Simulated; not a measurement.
# EuS (Fm-3m): a series of runs, part 2 of 2

## (3) Relaxation of cell and atoms, PBE, collinear spin, ferromagnetic start

Input file input.yaml:

```yaml
crystal:
  lattice:
    - [0.0, 2.9785, 2.9785]
    - [2.9785, 0.0, 2.9785]
    - [2.9785, 2.9785, 0.0]
  atoms:
    - { symbol: Eu, position: [0.0, 0.0, 0.0], spin: 7.0 }
    - { symbol: S, position: [0.5, 0.5, 0.5] }
hamiltonian:
  xc: pbe
  pseudopotentials: { kind: paw }
magnetization:
  spin_polarized: true
kpoints:
  mp_grid: { grid: [8, 8, 8] }
scf:
  occupations: { method: fermi_dirac, width: 0.05 }
output:
  forces: true
  stress: true
relax:
  f_tol: 0.01
  max_steps: 40
  cell: { stress_tol: 0.05 }
```

Potentials or basis: built-in PAW.

Started as:

```
dft run input.yaml --threads 2 --pin off --max-ram 5632MiB --backend cpu --events-out ev --progress --plain --runs-dir out
```

Standard output:

```text
Warning: RAYON_NUM_THREADS=2 ignored (pool sized by the plan → 2); use --threads N
Engine: dft, aarch64-unknown-linux-gnu
Pseudopotentials: kind: paw
Pseudopotential: Eu, paw, valence charge 17, recommended cutoff 420 eV (normal), Eu.paw
Pseudopotential: S, paw, valence charge 6, recommended cutoff 420 eV (normal), S.paw
Functional definition: PBE
  parameter kappa = 0.804
  parameter beta = 0.06672455060314922
  exchange = pbe_x(kappa = kappa, mu = beta*pi^2/3)
  correlation = pbe_c(beta = beta)
Crystal: 2 atoms, lattice volume = 52.847 Å³
Basis set: ecut = 420 eV, 1037 PW (Γ), exchange–correlation on 60×60×60 points (8 copies of the dense FFT grid, shifted against one another)
Bands: 19, of which v1, the nominal top of the filled ones, is band 12 counted from 1 (11 counted from 0)
Symmetry: 48 space group operations
Space group: Fm-3m (ITA 225), of the structure as read, at distance tolerance 3.8e-5 Å
Magnetic group: BNS 225.116 (UNI 1618), of the structure as read, at distance tolerance 3.8e-5 Å
k-points: 29 of 512
Non-local potential: Eu, projectors of the file, l = 0: 3, l = 1: 2, l = 2: 2, l = 3: 3
Non-local potential: S, projectors of the file, l = 0: 2, l = 1: 2, l = 2: 2
PAW form: soft (Blöchl's): semilocal exchange-correlation on the pseudo side does not see the compensation charge
PAW one-centre angular grid: Eu, 590 points (default); XC on 64 Gauss nodes
PAW one-centre angular grid: S, 110 points (default); XC on 64 Gauss nodes
[... 104 lines left out ...]
  E_xc         = -277.428789
  E_vxc        = -294.339941  (∫ρ·V_xc dr)
  E_paw        = -6985.785892  (= ΣΔE_a)
  E_vpaw       = -223.481752  (= ΣTr[D̂ρ^β])
  E_aug_tail   = 0.000002  (compensation charges beyond the density's cutoff)
  E_ewald      = -2107.278909
  E_smearing   = -0.010501  (= −TS)
  E_closure    = -0.000000  (closes the sum)
  Σ components = -9672.915840   (vs F -9672.915840, Δ=0.00e0)
--- Forces (eV/Å), atoms counted from 1 ---
  atom   1  Eu    -0.00000000     0.00000000    -0.00000000
  atom   2  S      0.00000000     0.00000000    -0.00000000
  max |Σ_I F_I| component: 9.20e-31 eV/Å
--- Stress (GPa, compression-positive) ---
       -0.010342      -0.000000      -0.000000
       -0.000000      -0.010342      -0.000000
       -0.000000      -0.000000      -0.010342
  P = ⅓ Tr σ = -0.0103 GPa (-0.103 kbar)
--- Relaxed structure (4 steps of the walk, 4 accepted, 1 SCFs on fresh bases) ---
  F+E_penalty+E_count = -9672.91583985 eV   max|allowed force component| = 3.616e-31 eV/Å   (the final SCF, on the basis selected at the relaxed cell)
  cell:  # Å, volume = 50.0661 Å³
    - [-3.837456381674884e-34, 2.925306499303328, 2.925306499303328]
    - [2.925306499303328, 3.55133812727628e-34, 2.925306499303328]
    - [2.925306499303328, 2.925306499303328, 2.8029510405443488e-34]
  atoms:
    - { symbol: Eu, position: [2.6807830042224722e-48, 2.0206584106759275e-36, 7.409080839156912e-36] }
    - { symbol: S, position: [0.5, 0.5, 0.5] }
```

Run time: 9.4 s. Hardware: 2 threads of Arm Neoverse V2, shared host; peak memory 0.35 GiB.

Results:

```yaml
Free_energy: -9672.9158 eV
Relaxed_volume: 25.03 Å³/atom
Relaxed_cell: a = 4.137 Å, b = 4.137 Å, c = 4.137 Å, α = 60.00°, β = 60.00°, γ = 60.00°
Space_group_after_relaxing_to_0.05_Å: Fm-3m (No. 225)
Energy_gained_by_relaxing: 11.4 meV/atom
Ionic_steps: 5
Pressure_after_relaxing: 0.0 GPa
Net_moment: 6.97 μB per cell
Absolute_moment: 7.10 μB per cell
Site_moments: Eu +6.72; S -0.06 μB
```

Step by step:
| step | energy change (eV) | largest force (eV/Å) | volume (Å³) |
| --- | --- | --- | --- |
| 1 | 0.0000 | 0.0000 | 52.85 |
| 2 | -0.0222 | 0.0000 | 49.30 |
| 3 | -0.0237 | 0.0000 | 50.14 |
| 4 | -0.0238 | 0.0000 | 50.07 |
| 5 | -0.0228 | 0.0000 | 50.07 |

Final structure:
```
CELL_PARAMETERS angstrom
0.00000 2.92531 2.92531
2.92531 0.00000 2.92531
2.92531 2.92531 0.00000
ATOMIC_POSITIONS crystal
Eu 0.00000 0.00000 0.00000
S 0.50000 0.50000 0.50000
```

Caveat: the plane-wave basis is chosen anew once the cell has moved, so the energies of steps on either side of that aren't comparable; spin-orbit coupling is left out, which moves the levels of the heavy elements; a cell with one magnetic atom can't hold antiferromagnetic order, which such compounds often take; without U or exact exchange the f levels are misplaced, which can close gaps and shift moments and volumes.

## (4) Relaxation of cell and atoms, LDA, collinear spin, ferromagnetic start

Changes to input.yaml since step 3:

```diff
@@ -9,3 +9,3 @@
 hamiltonian:
-  xc: pbe
+  xc: lda
   pseudopotentials: { kind: paw }
```

Started as:

```
dft run input.yaml --threads 2 --pin off --max-ram 5632MiB --backend cpu --events-out ev --progress --plain --runs-dir out
```

Run time: 8.8 s. Hardware: 2 threads of Arm Neoverse V2, shared host; peak memory 0.35 GiB.

It converged, with:

```yaml
Free_energy: -9439.8112 eV
Relaxed_volume: 22.61 Å³/atom
Relaxed_cell: a = 3.999 Å, b = 3.999 Å, c = 3.999 Å, α = 60.00°, β = 60.00°, γ = 60.00°
Space_group_after_relaxing_to_0.05_Å: Fm-3m (No. 225)
Energy_gained_by_relaxing: 102.7 meV/atom
Ionic_steps: 5
Pressure_after_relaxing: 0.0 GPa
Net_moment: 6.87 μB per cell
Absolute_moment: 6.98 μB per cell
Site_moments: Eu +6.62; S -0.04 μB
```

Step by step:
```tsv
step	energy change (eV)	largest force (eV/Å)	volume (Å³)
1	0.0000	0.0000	52.85
2	-0.2077	0.0000	45.49
3	-0.2082	0.0000	45.11
4	-0.2082	0.0000	45.21
5	-0.2055	0.0000	45.21
```

Final structure:
```yaml
crystal:
  lattice:
    - [0.00000, 2.82750, 2.82750]
    - [2.82750, 0.00000, 2.82750]
    - [2.82750, 2.82750, 0.00000]
  atoms:
    - { symbol: Eu, position: [0.00000, 0.00000, 0.00000] }
    - { symbol: S, position: [0.50000, 0.50000, 0.50000] }
```

Caveat: the plane-wave basis is chosen anew once the cell has moved, so the energies of steps on either side of that aren't comparable; spin-orbit coupling is left out, which moves the levels of the heavy elements; the volume moved by -14 % from the deposited cell, more than functionals usually miss; a cell with one magnetic atom can't hold antiferromagnetic order, which such compounds often take; without U or exact exchange the f levels are misplaced, which can close gaps and shift moments and volumes; the PAW data sets come from PBE, with cores solved anew for the run's functional, which leaves a small shift of forces and pressure. Zero-point motion and thermal expansion aren't in these numbers.

## (5) Relaxation of cell and atoms, HSE03, collinear spin, ferromagnetic start

Changes to input.yaml since step 4:

```diff
@@ -9,3 +9,3 @@
 hamiltonian:
-  xc: lda
+  xc: { exchange: pbe, correlation: pbe, exx: { coeff: 0.25, omega: 0.3 } }
   pseudopotentials: { kind: paw }
@@ -14,3 +14,3 @@
 kpoints:
-  mp_grid: { grid: [8, 8, 8] }
+  mp_grid: { grid: [4, 4, 4] }
 scf:
@@ -20,2 +20,6 @@
   stress: true
+  write_density: true
+  write_potential: true
+  elf: true
+  volumetric_format: npy
 relax:
```

Started as:

```
dft run input.yaml --threads 2 --pin off --max-ram 5632MiB --backend cpu --events-out ev --progress --plain --runs-dir out
```

It took 52 s on 2 threads of Intel Xeon 6975P-C (Granite Rapids), shared host; peak memory 0.79 GiB.

It converged, with:

- Free energy: -9675.9015 eV
- Relaxed volume: 26.70 Å³/atom
- Relaxed cell: a = 4.227 Å, b = 4.227 Å, c = 4.227 Å, α = 60.00°, β = 60.00°, γ = 60.00°
- Space group after relaxing (to 0.05 Å): Fm-3m (No. 225)
- Energy gained by relaxing: 0.5 meV/atom
- Ionic steps: 4
- Pressure after relaxing: 0.0 GPa
- Band gap on the k mesh: 0.55 eV, indirect (least direct gap 0.78 eV)
- Net moment: 7.00 μB per cell
- Absolute moment: 7.12 μB per cell
- Site moments: Eu +6.89; S -0.06 μB

The path:
```csv
step,energy change (eV),largest force (eV/Å),volume (Å³)
1,0.0000,0.0000,52.85
2,-0.0003,0.0000,53.64
3,-0.0006,0.0000,53.41
4,-0.0010,0.0000,53.41
```

Final structure:
```
Eu S
1.0
     0.00000    2.98896    2.98896
     2.98896    0.00000    2.98896
     2.98896    2.98896    0.00000
Eu S
1 1
Cartesian
  0.0000 0.0000 0.0000
  2.9890 2.9890 2.9890
```

Levels at points of the mesh, in eV from the valence-band top:
Spin up:
```csv
k point,band 11,band 12,band 13,band 14,band 15,band 16,band 17
"(0.00, 0.00, 0.00)",-0.49,-0.49,0.00,0.00,0.00,2.28,2.61
"(0.00, 0.00, -0.50)",-0.61,-0.52,-0.52,-0.49,-0.48,4.31,4.90
"(0.00, -0.50, -0.50)",-0.54,-0.54,-0.50,-0.23,-0.23,0.55,4.73
```
Spin down:
| k point | band 4 | band 5 | band 6 | band 7 | band 8 | band 9 | band 10 | band 11 | band 12 | band 13 |
| --- | --- | --- | --- | --- | --- | --- | --- | --- | --- | --- |
| (0.00, 0.00, 0.00) | -17.57 | -14.00 | -2.11 | -2.11 | -2.11 | 2.69 | 3.31 | 3.31 | 3.31 | 4.32 |
| (0.00, 0.00, -0.50) | -17.59 | -12.85 | -4.78 | -3.30 | -3.30 | 4.37 | 5.63 | 6.49 | 6.49 | 7.54 |
| (0.00, -0.50, -0.50) | -17.71 | -13.64 | -3.34 | -2.50 | -2.50 | 1.12 | 5.37 | 5.68 | 7.30 | 7.86 |

Caveat: the k mesh is coarse (spacing up to 0.46 Å⁻¹), so the values aren't converged, least of all with exact exchange; the magnetic or orbital state may not be the lowest; the plane-wave basis is chosen anew once the cell has moved, so the energies of steps on either side of that aren't comparable; spin-orbit coupling is left out, which moves the levels of the heavy elements; a cell with one magnetic atom can't hold antiferromagnetic order, which such compounds often take; the PAW data sets come from PBE, with cores solved anew for the run's functional, which leaves a small shift of forces and pressure.

## (6) Summary

```csv
task,level,cell,k mesh,smearing,mesh quality,gap on the mesh (eV),pressure (GPa),moment (μB),relaxed volume (Å³/atom)
single point,PBE,as given,8 × 8 × 8,gaussian 0.011 eV,not flagged,none,-2.5,6.99,-
relaxation of cell and atoms,PBE,relaxed,8 × 8 × 8,fermi-dirac 0.05 eV,not flagged,-,0.0,6.97,25.03
relaxation of cell and atoms,LDA,relaxed,8 × 8 × 8,fermi-dirac 0.05 eV,not flagged,-,0.0,6.87,22.61
relaxation of cell and atoms,HSE03,relaxed,4 × 4 × 4,fermi-dirac 0.05 eV,coarse,0.55,0.0,7.00,26.70
```

Alike in all rows: potentials or basis built-in PAW; spin collinear, ferromagnetic start; cutoff (eV) 420.

Caveats: some runs use coarse meshes; spin-orbit coupling is left out, which moves the levels of the heavy elements; a cell with one magnetic atom can't hold antiferromagnetic order, which such compounds often take; without U or exact exchange the f levels are misplaced, which can close gaps and shift moments and volumes (some runs); the plane-wave basis is chosen anew once the cell has moved, so the energies of steps on either side of that aren't comparable (some runs); the PAW data sets come from PBE, with cores solved anew for the run's functional, which leaves a small shift of forces and pressure (some runs); the volume moved by -14 % from the deposited cell, more than functionals usually miss (some runs); the magnetic or orbital state may not be the lowest (some runs).

Total energies depend on the potentials used, so only differences within one code and one set of settings carry meaning.

## (7) Against experiment

Step 2. A measured gap of EuS is 1.72 eV (optical; 300 K; powder; “Crystal-field mediated electronic transitions of EuS up to 35 GPa”, 2022, pmc:8786971); the calculated 0.00 eV misses it by -1.72 eV. So large a miss can be the level of theory's own, or it may mean another phase, state or a wrong row. Spin-orbit coupling on Eu is left out. The value is that of PBE on a finite k mesh, which can miss the band edges, without temperature or zero-point motion. Semilocal functionals fall short of measured gaps as a rule. The run's magnetic order (collinear spin, ferromagnetic start) needn't be the measured crystal's.
